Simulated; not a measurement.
Input and steps of a relaxation of cell and atoms on Mg₃ZnO₄ (R-3m) from a database of computed structures (PBEsol). The starting cell comes from a relaxation with PBE.

```yaml
crystal:
  lattice:
    - [1.5121934242, 0.8730652805, 9.8548350135]
    - [-1.5121934242, 0.8730652805, 9.8548350135]
    - [0.0, -1.7461305611, 9.8548350135]
  atoms:
    - { symbol: Mg, position: [0.7503591948, 0.7503591948, 0.7503591948] }
    - { symbol: Mg, position: [0.5, 0.5, 0.5] }
    - { symbol: Mg, position: [0.2496408052, 0.2496408052, 0.2496408052] }
    - { symbol: Zn, position: [0.0, 0.0, 0.0] }
    - { symbol: O, position: [0.8747879956, 0.8747879956, 0.8747879956] }
    - { symbol: O, position: [0.6234541336, 0.6234541336, 0.6234541336] }
    - { symbol: O, position: [0.3765458664, 0.3765458664, 0.3765458664] }
    - { symbol: O, position: [0.1252120044, 0.1252120044, 0.1252120044] }
kpoints:
  mp_grid: { grid: [8, 8, 8] }
hamiltonian:
  xc: pbesol
scf:
  occupations: { method: fermi_dirac, width: 0.02 }
relax:
  f_tol: 0.005
  cell: {}
output:
  write_density: true
  write_potential: true
  elf: true
  volumetric_format: npy
```

The trajectory has 8 recorded frames, each with fractional positions and then forces in eV/Å along x, y and z. Some frames, the last among them, repeat a geometry solved again on a basis re-selected at its cell; pressure is positive in compression.

Step 1: energy 0.0 meV/atom from step 1, largest force component 0.155 eV/Å, pressure -5.09 GPa; a = 10.008 Å, b = 10.008 Å, c = 10.008 Å, α = 17.38°, β = 17.38°, γ = 17.38°
```
Mg 0.7504 0.7504 0.7504     0.000   0.000  -0.019
Mg 0.5000 0.5000 0.5000     0.000   0.000   0.000
Mg 0.2496 0.2496 0.2496     0.000   0.000   0.019
Zn 0.0000 0.0000 0.0000     0.000   0.000   0.000
O  0.8748 0.8748 0.8748     0.000   0.000   0.002
O  0.6235 0.6235 0.6235     0.000   0.000   0.155
O  0.3765 0.3765 0.3765     0.000   0.000  -0.155
O  0.1252 0.1252 0.1252     0.000   0.000  -0.002
```

Step 2: energy -4.7 meV/atom from step 1, largest force component 0.037 eV/Å, pressure -2.54 GPa; a = 9.951 Å, b = 9.951 Å, c = 9.951 Å, α = 17.39°, β = 17.39°, γ = 17.39°
```
Mg 0.7501 0.7501 0.7501     0.000   0.000   0.017
Mg 0.5000 0.5000 0.5000     0.000   0.000   0.000
Mg 0.2499 0.2499 0.2499     0.000   0.000  -0.017
Zn 0.0000 0.0000 0.0000     0.000   0.000   0.000
O  0.8749 0.8749 0.8749     0.000   0.000   0.001
O  0.6238 0.6238 0.6238     0.000   0.000   0.037
O  0.3762 0.3762 0.3762     0.000   0.000  -0.037
O  0.1251 0.1251 0.1251     0.000   0.000  -0.001
```

Task: Estimate where the relaxation ends.

Result:
Step 3: energy -6.6 meV/atom from step 1, largest force component 0.026 eV/Å, pressure +0.15 GPa; a = 9.892 Å, b = 9.892 Å, c = 9.892 Å, α = 17.40°, β = 17.40°, γ = 17.40°
```
Mg 0.7502 0.7502 0.7502     0.000   0.000  -0.026
Mg 0.5000 0.5000 0.5000     0.000   0.000   0.000
Mg 0.2498 0.2498 0.2498     0.000   0.000   0.026
Zn 0.0000 0.0000 0.0000     0.000   0.000   0.000
O  0.8749 0.8749 0.8749     0.000   0.000   0.001
O  0.6238 0.6238 0.6238     0.000   0.000  -0.010
O  0.3762 0.3762 0.3762     0.000   0.000   0.010
O  0.1251 0.1251 0.1251     0.000   0.000  -0.001
```

Step 4: energy -6.5 meV/atom from step 1, largest force component 0.005 eV/Å, pressure 0.00 GPa; a = 9.900 Å, b = 9.900 Å, c = 9.900 Å, α = 17.39°, β = 17.39°, γ = 17.39°
```
Mg 0.7501 0.7501 0.7501     0.000   0.000   0.005
Mg 0.5000 0.5000 0.5000     0.000   0.000   0.000
Mg 0.2499 0.2499 0.2499     0.000   0.000  -0.005
Zn 0.0000 0.0000 0.0000     0.000   0.000   0.000
O  0.8749 0.8749 0.8749     0.000   0.000  -0.001
O  0.6238 0.6238 0.6238     0.000   0.000  -0.001
O  0.3762 0.3762 0.3762     0.000   0.000   0.001
O  0.1251 0.1251 0.1251     0.000   0.000   0.001
```

Step 5: energy -6.5 meV/atom from step 1, largest force component 0.001 eV/Å, pressure 0.00 GPa; a = 9.898 Å, b = 9.898 Å, c = 9.898 Å, α = 17.40°, β = 17.40°, γ = 17.40°
```
Mg 0.7502 0.7502 0.7502     0.000   0.000   0.000
Mg 0.5000 0.5000 0.5000     0.000   0.000   0.000
Mg 0.2498 0.2498 0.2498     0.000   0.000   0.000
Zn 0.0000 0.0000 0.0000     0.000   0.000   0.000
O  0.8749 0.8749 0.8749     0.000   0.000   0.000
O  0.6238 0.6238 0.6238     0.000   0.000   0.001
O  0.3762 0.3762 0.3762     0.000   0.000  -0.001
O  0.1251 0.1251 0.1251     0.000   0.000   0.000
```

Step 6: energy -5.3 meV/atom from step 1, largest force component 0.001 eV/Å, pressure -0.22 GPa; a = 9.898 Å, b = 9.898 Å, c = 9.898 Å, α = 17.40°, β = 17.40°, γ = 17.40°
```
Mg 0.7502 0.7502 0.7502     0.000   0.000   0.001
Mg 0.5000 0.5000 0.5000     0.000   0.000   0.000
Mg 0.2498 0.2498 0.2498     0.000   0.000  -0.001
Zn 0.0000 0.0000 0.0000     0.000   0.000   0.000
O  0.8749 0.8749 0.8749     0.000   0.000   0.000
O  0.6238 0.6238 0.6238     0.000   0.000  -0.001
O  0.3762 0.3762 0.3762     0.000   0.000   0.001
O  0.1251 0.1251 0.1251     0.000   0.000   0.000
```

Step 7: energy -5.4 meV/atom from step 1, largest force component 0.000 eV/Å, pressure 0.00 GPa; a = 9.894 Å, b = 9.894 Å, c = 9.894 Å, α = 17.40°, β = 17.40°, γ = 17.40°
```
Mg 0.7502 0.7502 0.7502     0.000   0.000   0.000
Mg 0.5000 0.5000 0.5000     0.000   0.000   0.000
Mg 0.2498 0.2498 0.2498     0.000   0.000   0.000
Zn 0.0000 0.0000 0.0000     0.000   0.000   0.000
O  0.8749 0.8749 0.8749     0.000   0.000   0.000
O  0.6238 0.6238 0.6238     0.000   0.000   0.000
O  0.3762 0.3762 0.3762     0.000   0.000   0.000
O  0.1251 0.1251 0.1251     0.000   0.000   0.000
```

Step 8: energy -5.4 meV/atom from step 1, largest force component 0.000 eV/Å, pressure -0.01 GPa; a = 9.894 Å, b = 9.894 Å, c = 9.894 Å, α = 17.40°, β = 17.40°, γ = 17.40°
```
Mg 0.7502 0.7502 0.7502     0.000   0.000   0.000
Mg 0.5000 0.5000 0.5000     0.000   0.000   0.000
Mg 0.2498 0.2498 0.2498     0.000   0.000   0.000
Zn 0.0000 0.0000 0.0000     0.000   0.000   0.000
O  0.8749 0.8749 0.8749     0.000   0.000   0.000
O  0.6238 0.6238 0.6238     0.000   0.000   0.000
O  0.3762 0.3762 0.3762     0.000   0.000   0.000
O  0.1251 0.1251 0.1251     0.000   0.000   0.000
```

In 6 steps the volume changed by -3.2 %; between the first SCF and the last, each on a basis chosen for its cell, the energy fell by 5.4 meV an atom. At the end: the symmetry is R-3m (No. 166, trigonal); conventional cell a = 2.992 Å, c = 29.225 Å, 9.44 Å³ an atom. Around Mg lie 6 O at 2.10–2.11 Å; around Mg lie 6 O at 2.11 Å; around Zn lie 6 O at 2.13 Å; around O lie 6 Mg at 2.11 Å; around O lie 3 Mg at 2.10 Å and 3 Zn at 2.13 Å.

Run as `dft run input.yaml --threads 4 --pin off --max-ram 6451MiB --backend cpu --events-out ev --progress --plain --runs-dir out`. It took 65 s on 4 threads of AMD EPYC (Zen 3) (shared host), load about 0.9 per core; peak host memory 0.56 GiB.

Calculated for a static, non-magnetic cell.
